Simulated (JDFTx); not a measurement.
# Ti2O (P-3m1) in JDFTx: equation of state

How stiff is Ti2O in PBE, and what volume does it want? The cell is scaled to several volumes.

Program: JDFTx 1.7.0 (patched build). These are calculated values, not measurements. Logs are shortened: lines on timing, memory, paths and dates and some standing lists are left out, and cuts for length are marked. The log counts tension as positive stress, the text compression.

## (1) The crystal as given

It takes space group P-3m1 (No. 164, trigonal). Conventional cell: a = 2.919 Å, b = 2.919 Å, c = 4.713 Å, α = 90.00°, β = 90.00°, γ = 120.00°. Ti (site symmetry 3m) is surrounded by 3 O at 2.14 Å. Around O (site symmetry -3m) lie 6 Ti at 2.14 Å.

## (2) Equation of state, PBE, 10.90 Å³/atom (volume scaled by 0.94)

File Ti2O.in:

```
lattice \
    5.4042457364    -2.7021228682     0.0000000000 \
    0.0000000000     4.6802140959     0.0000000000 \
    0.0000000000     0.0000000000     8.7244674096
coords-type Lattice
ion Ti     0.3333333333     0.6666666667     0.7212600000 1
ion Ti     0.6666666667     0.3333333333     0.2787400000 1
ion O      0.0000000000     0.0000000000     0.0000000000 1

ion-species pseudo/Ti.upf
ion-species pseudo/O.upf
elec-cutoff 42
elec-ex-corr gga-PBE
kpoint-folding 10 10 6
elec-smearing Fermi 0.0018374661
elec-n-bands 22
electronic-SCF nIterations 100 energyDiffThreshold 1e-08
electronic-minimize nIterations 30 energyDiffThreshold 1e-7
forces-output-coords Cartesian

dump-name run.$VAR
dump End Ecomponents EigStats BandEigs Kpoints Forces Stress ElecDensity Dtot KEdensity
```

Potentials or basis: PseudoDojo-SR-PBE-0.5-standard.

Started as:

```console
> jdftx -c 1 -i Ti2O.in -o Ti2O.out
```

Log:

```text
*************** JDFTx 1.7.0 (patched build) ***************

Input parsed successfully to the following command list (including defaults):
[... the input with its defaults ...]

---------- Setting up symmetries ----------

Found 24 point-group symmetries of the bravais lattice
Found 12 space-group symmetries with basis
Applied RMS atom displacement 2.54759e-10 bohrs to make symmetries exact.

---------- Initializing the Grid ----------
R =
[      5.40425     -2.70212            0  ]
[            0      4.68021            0  ]
[            0            0      8.72447  ]
unit cell volume = 220.668
G =
[    1.16264    0.67125         -0  ]
[          0     1.3425          0  ]
[          0         -0    0.72018  ]
Minimum fftbox size, Smin = [  32  32  52  ]
Chosen fftbox size, S = [  32  32  54  ]

---------- Exchange Correlation functional ----------
Initalized PBE GGA exchange.
Initalized PBE GGA correlation.

---------- Setting up pseudopotentials ----------
Width of ionic core gaussian charges (only for fluid interactions / plotting) set to 0

Reading pseudopotential file 'pseudo/Ti.upf':
  'Ti' pseudopotential, 'PBE' functional
  Generated using ONCVPSP code by D. R. Hamann
  12 valence electrons, 4 orbitals, 6 projectors, 1001 radial grid points, with lMax = 2
    3S    l: 0   occupation:  2.0   eigenvalue: -2.301740
    3P    l: 1   occupation:  6.0   eigenvalue: -1.428110
    3D    l: 2   occupation:  2.0   eigenvalue: -0.156511
    4S    l: 0   occupation:  2.0   eigenvalue: -0.164159
  Core radius for overlap checks: 1.61 bohrs.

Reading pseudopotential file 'pseudo/O.upf':
  'O' pseudopotential, 'PBE' functional
  Generated using ONCVPSP code by D. R. Hamann
  6 valence electrons, 2 orbitals, 5 projectors, 936 radial grid points, with lMax = 2
    2S    l: 0   occupation:  2.0   eigenvalue: -0.880572
    2P    l: 1   occupation:  4.0   eigenvalue: -0.331869
  Core radius for overlap checks: 1.39 bohrs.

Initialized 2 species with 3 total atoms.

Folded 1 k-points by 10x10x6 to 600 k-points.

---------- Setting up k-points, bands, fillings ----------
Reduced to 72 k-points under symmetry.
Computing the number of bands and number of electrons
Calculating initial fillings.
nElectrons:  30.000000   nBands: 22   nStates: 72

----- Setting up reduced wavefunction bases (one per k-point) -----
average nbasis = 2869.105 , ideal nbasis = 2868.849

---------- Setting up ewald sum ----------
Optimum gaussian width for ewald sums = 2.007412 bohr.
Real space sum over 1521 unit cells with max indices [  6  6  4  ]
Reciprocal space sum over 2873 terms with max indices [  6  6  8  ]

---------- Allocating electronic variables ----------
Initializing wave functions:  linear combination of atomic orbitals
Ti pseudo-atom occupations:   s ( 2 2 )  p ( 6 )  d ( 2 )
O pseudo-atom occupations:   s ( 2 )  p ( 4 )
	FillingsUpdate:  mu: +0.665536231  nElectrons: 30.000000
LCAOMinimize: Iter:   0  F: -132.5214145910134960  |grad|_K:  3.356e-03  alpha:  1.000e+00
	FillingsUpdate:  mu: +0.677171811  nElectrons: 30.000000
LCAOMinimize: Iter:   1  F: -132.5748425542839755  |grad|_K:  2.215e-03  alpha:  1.207e-01  linmin: -4.130e-01  cgtest:  9.183e-01
LCAOMinimize: Encountered beta<0, resetting CG.
[... 14 lines of inner loops ...]
LCAOMinimize: Iter:   7  F: -132.6094805481073138  |grad|_K:  2.357e-06  alpha:  2.677e-01  linmin: -4.282e-04  cgtest:  2.972e-03
	FillingsUpdate:  mu: +0.685836911  nElectrons: 30.000000
LCAOMinimize: Iter:   8  F: -132.6094806408086697  |grad|_K:  1.420e-07  alpha:  7.416e-01  linmin:  2.723e-03  cgtest: -2.031e-02
LCAOMinimize: Converged (|Delta F|<1.000000e-06 for 2 iters).

-------- Electronic minimization -----------
Will mix electronic density at each iteration.
	FillingsUpdate:  mu: +0.685836911  nElectrons: 30.000000
	FillingsUpdate:  mu: +0.670205689  nElectrons: 30.000000
SCF: Cycle:  0   F: -132.715159823616290   dF: -1.057e-01   |Residual|: 2.303e-01   |deigs|: 1.016e-02
	FillingsUpdate:  mu: +0.648599458  nElectrons: 30.000000
SCF: Cycle:  1   F: -132.746318964876565   dF: -3.116e-02   |Residual|: 8.007e-02   |deigs|: 3.543e-02
	FillingsUpdate:  mu: +0.634116948  nElectrons: 30.000000
SCF: Cycle:  2   F: -132.752778510815659   dF: -6.460e-03   |Residual|: 2.671e-02   |deigs|: 2.084e-02
	FillingsUpdate:  mu: +0.634993473  nElectrons: 30.000000
SCF: Cycle:  3   F: -132.753234226040462   dF: -4.557e-04   |Residual|: 1.431e-02   |deigs|: 2.002e-03
	FillingsUpdate:  mu: +0.637317186  nElectrons: 30.000000
SCF: Cycle:  4   F: -132.753214136365415   dF: +2.009e-05   |Residual|: 1.018e-02   |deigs|: 3.682e-03
	FillingsUpdate:  mu: +0.635885821  nElectrons: 30.000000
SCF: Cycle:  5   F: -132.753276844338927   dF: -6.271e-05   |Residual|: 1.897e-03   |deigs|: 2.146e-03
	FillingsUpdate:  mu: +0.635701072  nElectrons: 30.000000
SCF: Cycle:  6   F: -132.753283577914061   dF: -6.734e-06   |Residual|: 4.255e-04   |deigs|: 2.897e-04
	FillingsUpdate:  mu: +0.635646341  nElectrons: 30.000000
SCF: Cycle:  7   F: -132.753285666062766   dF: -2.088e-06   |Residual|: 4.448e-04   |deigs|: 7.986e-05
	FillingsUpdate:  mu: +0.635683292  nElectrons: 30.000000
SCF: Cycle:  8   F: -132.753286695478863   dF: -1.029e-06   |Residual|: 4.175e-04   |deigs|: 5.619e-05
	FillingsUpdate:  mu: +0.635705000  nElectrons: 30.000000
SCF: Cycle:  9   F: -132.753287209154706   dF: -5.137e-07   |Residual|: 4.327e-04   |deigs|: 3.285e-05
	FillingsUpdate:  mu: +0.635676742  nElectrons: 30.000000
SCF: Cycle: 10   F: -132.753287377269885   dF: -1.681e-07   |Residual|: 7.052e-04   |deigs|: 4.319e-05
	FillingsUpdate:  mu: +0.635753582  nElectrons: 30.000000
SCF: Cycle: 11   F: -132.753287891655930   dF: -5.144e-07   |Residual|: 3.510e-04   |deigs|: 1.181e-04
	FillingsUpdate:  mu: +0.635785778  nElectrons: 30.000000
SCF: Cycle: 12   F: -132.753288082548551   dF: -1.909e-07   |Residual|: 1.808e-04   |deigs|: 4.889e-05
	FillingsUpdate:  mu: +0.635790027  nElectrons: 30.000000
SCF: Cycle: 13   F: -132.753288175714999   dF: -9.317e-08   |Residual|: 1.714e-04   |deigs|: 6.306e-06
	FillingsUpdate:  mu: +0.635794350  nElectrons: 30.000000
SCF: Cycle: 14   F: -132.753288245676174   dF: -6.996e-08   |Residual|: 1.499e-04   |deigs|: 6.523e-06
	FillingsUpdate:  mu: +0.635797188  nElectrons: 30.000000
SCF: Cycle: 15   F: -132.753288291709964   dF: -4.603e-08   |Residual|: 1.393e-04   |deigs|: 4.178e-06
	FillingsUpdate:  mu: +0.635797172  nElectrons: 30.000000
SCF: Cycle: 16   F: -132.753288333355272   dF: -4.165e-08   |Residual|: 1.459e-04   |deigs|: 4.769e-07
	FillingsUpdate:  mu: +0.635824060  nElectrons: 30.000000
SCF: Cycle: 17   F: -132.753288375907971   dF: -4.255e-08   |Residual|: 4.539e-05   |deigs|: 4.036e-05
	FillingsUpdate:  mu: +0.635827758  nElectrons: 30.000000
SCF: Cycle: 18   F: -132.753288385161369   dF: -9.253e-09   |Residual|: 5.863e-05   |deigs|: 5.463e-06
	FillingsUpdate:  mu: +0.635773142  nElectrons: 30.000000
SCF: Cycle: 19   F: -132.753288305949752   dF: +7.921e-08   |Residual|: 3.132e-04   |deigs|: 8.223e-05
	FillingsUpdate:  mu: +0.635812948  nElectrons: 30.000000
SCF: Cycle: 20   F: -132.753288387467336   dF: -8.152e-08   |Residual|: 8.394e-05   |deigs|: 5.970e-05
	FillingsUpdate:  mu: +0.635818800  nElectrons: 30.000000
SCF: Cycle: 21   F: -132.753288399138768   dF: -1.167e-08   |Residual|: 6.138e-05   |deigs|: 9.098e-06
	FillingsUpdate:  mu: +0.635819524  nElectrons: 30.000000
SCF: Cycle: 22   F: -132.753288405834979   dF: -6.696e-09   |Residual|: 5.674e-05   |deigs|: 1.080e-06
	FillingsUpdate:  mu: +0.635817352  nElectrons: 30.000000
SCF: Cycle: 23   F: -132.753288409086935   dF: -3.252e-09   |Residual|: 6.423e-05   |deigs|: 3.347e-06
SCF: Converged (|Delta E|<1.000000e-08 for 2 iters).

Setting wave functions to eigenvectors of Hamiltonian

# Stress tensor in Cartesian coordinates [Eh/a0^3]:
[ -0.000858624            0            0  ]
[            0 -0.000858624            0  ]
[            0            0  -0.00111419  ]

# Ionic positions in lattice coordinates:
ion Ti   0.333333333333333   0.666666666666667   0.721260000000000 1
ion Ti   0.666666666666667   0.333333333333333   0.278740000000000 1
ion O  -0.000000000000000   0.000000000000000   0.000000000000000 1

# Forces in Cartesian coordinates:
force Ti  -0.000000000000000  -0.000000000000000   0.022966805831152 1
force Ti   0.000000000000000   0.000000000000000  -0.022966805831153 1
force O  -0.000000000000000   0.000000000000000   0.000000000000000 1

# Energy components:
   Eewald =     -106.8564809094660859
       EH =       23.7154161011975226
     Eloc =      -87.5150628208968300
      Enl =       -1.3921537867803488
      Exc =      -21.8450621050632137
 Exc_core =        2.6004335969460213
       KE =       58.5398767086040479
-------------------------------------
     Etot =     -132.7530332154588564
       TS =        0.0002551936280753
-------------------------------------
        F =     -132.7532884090869345

IonicMinimize: Iter:   0  F: -132.753288409086935  |grad|_K:  1.083e-02
IonicMinimize: None of the convergence criteria satisfied after 0 iterations.

#--- Lowdin population analysis ---
# oxidation-state Ti +0.461 +0.461
# oxidation-state O -0.704

Dumping 'run.eigStats' ...
	eMin: -1.459899 at state 0 ( [ +0.000000 +0.000000 +0.000000 ] spin 0 )
	HOMO: +0.634895 at state 15 ( [ +0.000000 +0.200000 -0.166667 ] spin 0 )
	mu  : +0.635817
	LUMO: +0.637162 at state 46 ( [ +0.100000 +0.300000 -0.333333 ] spin 0 )
	eMax: +0.817677 at state 68 ( [ +0.300000 +0.300000 +0.000000 ] spin 0 )
	HOMO-LUMO gap: +0.002267
	Optical gap  : +0.017594 at state 7 ( [ +0.000000 +0.100000 +0.500000 ] spin 0 )
Done!
```

Run time: 3.8 min. Hardware: 1 thread of Arm Neoverse V1, shared host; peak memory 0.27 GiB.

Results:

- Free energy: -3612.4010 eV
- Pressure: 27.8 GPa
- Band gap on the k mesh: none (metal or under the smearing width)
- Loewdin charges: Ti +0.46; O -0.70 e

Caveat: semilocal functionals often make such compounds metallic where correlation or magnetic order opens a gap, which also shifts bond lengths.

## (3) Equation of state, PBE, 11.13 Å³/atom (volume scaled by 0.96)

Ti2O.in: that of step 2 with these lines changed.

```diff
@@ -1,5 +1,5 @@
 lattice \
-    5.4042457364    -2.7021228682     0.0000000000 \
-    0.0000000000     4.6802140959     0.0000000000 \
-    0.0000000000     0.0000000000     8.7244674096
+    5.4423050588    -2.7211525295     0.0000000000 \
+    0.0000000000     4.7131744361     0.0000000000 \
+    0.0000000000     0.0000000000     8.7859093451
 coords-type Lattice
@@ -21,2 +21,2 @@
 dump-name run.$VAR
-dump End Ecomponents EigStats BandEigs Kpoints Forces Stress ElecDensity Dtot KEdensity
+dump End Ecomponents EigStats BandEigs Kpoints Forces Stress
```

Potentials or basis: PseudoDojo-SR-PBE-0.5-standard.

Started as:

```console
> jdftx -c 1 -i Ti2O.in -o Ti2O.out
```

It took 3.6 min on 1 thread of Arm Neoverse V1, shared host; peak memory 0.27 GiB.

It converged, with:

```
Free energy            : -3612.5089 eV
Pressure               : 21.9 GPa
Band gap on the k mesh : none (metal or under the smearing width)
Loewdin charges        : Ti +0.47; O -0.71 e
```

Caveat: semilocal functionals often make such compounds metallic where correlation or magnetic order opens a gap, which also shifts bond lengths.

## (4) Equation of state, PBE, 11.36 Å³/atom (volume scaled by 0.98)

Ti2O.in: that of step 3 with these lines changed.

```diff
@@ -1,5 +1,5 @@
 lattice \
-    5.4423050588    -2.7211525295     0.0000000000 \
-    0.0000000000     4.7131744361     0.0000000000 \
-    0.0000000000     0.0000000000     8.7859093451
+    5.4798393832    -2.7399196916     0.0000000000 \
+    0.0000000000     4.7456801146     0.0000000000 \
+    0.0000000000     0.0000000000     8.8465037382
 coords-type Lattice
```

Started as:

```console
> jdftx -c 1 -i Ti2O.in -o Ti2O.out
```

Run time: 3.9 min. Hardware: 1 thread of Arm Neoverse V1, shared host; peak memory 0.28 GiB.

The run converged. Its results:

| Quantity | Value |
| --- | --- |
| Free energy | -3612.5923 eV |
| Pressure | 16.6 GPa |
| Band gap on the k mesh | none (metal or under the smearing width) |
| Loewdin charges | Ti +0.48; O -0.72 e |

Caveat: semilocal functionals often make such compounds metallic where correlation or magnetic order opens a gap, which also shifts bond lengths.

## (5) Equation of state, PBE, 11.60 Å³/atom

Ti2O.in: that of step 4 with these lines changed.

```diff
@@ -1,5 +1,5 @@
 lattice \
-    5.4798393832    -2.7399196916     0.0000000000 \
-    0.0000000000     4.7456801146     0.0000000000 \
-    0.0000000000     0.0000000000     8.8465037382
+    5.5168664482    -2.7584332241     0.0000000000 \
+    0.0000000000     4.7777464934     0.0000000000 \
+    0.0000000000     0.0000000000     8.9062792254
 coords-type Lattice
```

Started as:

```console
> jdftx -c 1 -i Ti2O.in -o Ti2O.out
```

Run time: 7 min. Hardware: 1 thread of Arm Neoverse V1, shared host; peak memory 0.29 GiB.

It converged, with:

```
Free energy            : -3612.6536 eV
Pressure               : 11.7 GPa
Band gap on the k mesh : none (metal or under the smearing width)
Loewdin charges        : Ti +0.48; O -0.73 e
```

Caveat: semilocal functionals often make such compounds metallic where correlation or magnetic order opens a gap, which also shifts bond lengths.

## (6) Equation of state, PBE, 11.83 Å³/atom (volume scaled by 1.02)

Ti2O.in: that of step 5 with these lines changed.

```diff
@@ -1,5 +1,5 @@
 lattice \
-    5.5168664482    -2.7584332241     0.0000000000 \
-    0.0000000000     4.7777464934     0.0000000000 \
-    0.0000000000     0.0000000000     8.9062792254
+    5.5534030524    -2.7767015261     0.0000000000 \
+    0.0000000000     4.8093881208     0.0000000000 \
+    0.0000000000     0.0000000000     8.9652629260
 coords-type Lattice
```

Potentials or basis: PseudoDojo-SR-PBE-0.5-standard.

Started as:

```console
> jdftx -c 1 -i Ti2O.in -o Ti2O.out
```

It took 6.8 min on 1 thread of Arm Neoverse V1, shared host; peak memory 0.29 GiB.

The run converged. Its results:

| Item | Value |
| --- | --- |
| Free energy | -3612.6949 eV |
| Pressure | 7.4 GPa |
| Band gap on the k mesh | none (metal or under the smearing width) |
| Loewdin charges | Ti +0.49; O -0.74 e |

Caveat: semilocal functionals often make such compounds metallic where correlation or magnetic order opens a gap, which also shifts bond lengths.

## (7) Equation of state, PBE, 12.06 Å³/atom (volume scaled by 1.04)

Ti2O.in: that of step 6 with these lines changed.

```diff
@@ -1,5 +1,5 @@
 lattice \
-    5.5534030524    -2.7767015261     0.0000000000 \
-    0.0000000000     4.8093881208     0.0000000000 \
-    0.0000000000     0.0000000000     8.9652629260
+    5.5894651216    -2.7947325609     0.0000000000 \
+    0.0000000000     4.8406187890     0.0000000000 \
+    0.0000000000     0.0000000000     9.0234805502
 coords-type Lattice
```

Started as:

```console
> jdftx -c 1 -i Ti2O.in -o Ti2O.out
```

Wall time 7.5 min (1 thread of Arm Neoverse V1, shared host); peak memory 0.3 GiB.

The run converged. Its results:

- Free energy: -3612.7181 eV
- Pressure: 3.4 GPa
- Band gap on the k mesh: none (metal or under the smearing width)
- Loewdin charges: Ti +0.50; O -0.75 e

Caveat: semilocal functionals often make such compounds metallic where correlation or magnetic order opens a gap, which also shifts bond lengths.

## (8) Equation of state, PBE, 12.29 Å³/atom (volume scaled by 1.06)

Ti2O.in: that of step 7 with these lines changed.

```diff
@@ -1,5 +1,5 @@
 lattice \
-    5.5894651216    -2.7947325609     0.0000000000 \
-    0.0000000000     4.8406187890     0.0000000000 \
-    0.0000000000     0.0000000000     9.0234805502
+    5.6250677702    -2.8125338851     0.0000000000 \
+    0.0000000000     4.8714515871     0.0000000000 \
+    0.0000000000     0.0000000000     9.0809564983
 coords-type Lattice
```

Started as:

```console
> jdftx -c 1 -i Ti2O.in -o Ti2O.out
```

Wall time 6.5 min (1 thread of Arm Neoverse V1, shared host); peak memory 0.3 GiB.

The run converged. Its results:

```yaml
Free_energy: -3612.7250 eV
Pressure: -0.2 GPa
Band_gap_on_the_k_mesh: none (metal or under the smearing width)
Loewdin_charges: Ti +0.50; O -0.76 e
```

Caveat: semilocal functionals often make such compounds metallic where correlation or magnetic order opens a gap, which also shifts bond lengths.

## (9) Equation of state, PBE

Potentials or basis: PseudoDojo-SR-PBE-0.5-standard.

No new run: the results of the series are fitted here.

Results:

| Item | Value |
| --- | --- |
| Equilibrium volume | 12.28 Å³/atom (rough: see the caveat) |
| Bulk modulus at fixed shape and positions | 182 GPa (rough) |

Energy against volume, from the lowest point:
```csv
volume (Å³/atom),energy (meV/atom)
10.900,108.00
11.132,72.05
11.364,44.23
11.596,23.81
11.828,10.04
12.059,2.29
12.291,0.00
```

Caveat: the minimum lies near or beyond the end of the volumes run; the cell was scaled at fixed shape and fractional positions, which overstates the stiffness of a crystal with free parameters, most of all of layers and chains.
